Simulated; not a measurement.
Computed with an electronic-structure code (plane waves, PAW, 420 eV cutoff): PBE, scalar-relativistic, no spin polarisation, 6×6×6 k-mesh, Gaussian smearing of 0.05 eV. The datasets are the program's generated set soft_2.

The calculation on BaXO3, where X is one element, gave:

```json
{
  "Space group": "R-3c (No. 167)",
  "Conventional cell": "a = 6.298 Å, b = 6.298 Å, c = 15.239 Å, α = 90.00°, β = 90.00°, γ = 120.00°",
  "Volume": "17.45 Å³/atom",
  "Band gap": "2.21 eV",
  "Smallest direct gap": "2.21 eV",
  "f electrons (orthogonalised atomic orbitals)": "X 1.03",
  "Formation energy from the elements (0 K, uncorrected)": "-3.16 eV/atom",
  "Bulk modulus (Birch–Murnaghan)": "108 GPa",
  "Pressure derivative B0′": "4.1",
  "Elastically stable": "no (eigenvalue of -229 GPa)"
}
```

Sites: Ba on 6a, X on 6b, O on 18e.

**Question.** Which element is X?
A. Pr
B. La
C. Ce
D. Nd

**Answer.** C. X is Ce, so the compound is BaCeO3.

The chain of runs began from a cell as deposited in COD, expanded in volume.

For elements this heavy, spin–orbit coupling would shift levels and gaps; it isn't included here.

Time and hardware: 9 of the runs behind this (inputs of 10 atoms) needed 20 s to 12 min of wall time each (median 21 s), on 4 threads of Intel Xeon Platinum 8259CL (Skylake/Cascade Lake). The hosts were shared, so the times are rough. The program was a development build.
